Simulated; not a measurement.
**AlP (P6_3mc) under several functionals**

Plane-wave DFT with scalar-relativistic PAW potentials. The same structure was relaxed (cell and atoms, symmetry kept) in separate runs at each level. This wurtzite form isn't the usual stable structure of the compound. No spin polarisation.

```tsv
level	cutoff (eV)	k mesh	V (Å³/atom)	a (Å)	c (Å)	gap (eV)
LDA	420	12×12×4	20.052	3.835	6.299	1.79
PBE+D3(BJ)	420	12×12×4	20.262	3.848	6.321	1.94
PBE	420	12×12×4	20.879	3.888	6.381	1.96
```

Q: Where does PBEsol (420 eV, k mesh 12×12×4) fall?

A: V (Å³/atom) 20.469, a (Å) 3.862, c (Å) 6.340, gap (eV) 1.83. Its volume is between those of PBE+D3(BJ) and PBE. The usual order of volumes, LDA < PBEsol < PBE, holds here (20.052, 20.469, 20.879 Å³/atom). As a rule LDA overbinds; PBEsol, built on the gradient expansion of slowly varying densities, lies between LDA and PBE; PBE's stronger gradient term for exchange weakens bonds. Adding D3 to PBE changes the volume by -3.0 %; the term is attractive, so it pulls cells in. Each gap belongs to its own cell, so it mixes the functional's effect with that of the volume; gaps are the least found on the k mesh or on a band path.

Run times: 4 timed runs behind this (inputs of 4 atoms) needed 9.2 to 79 s of wall time each, on 1 to 4 threads of various AMD EPYC, Arm Neoverse and Intel Xeon processors. The hosts were shared with other jobs. The program was a development build.
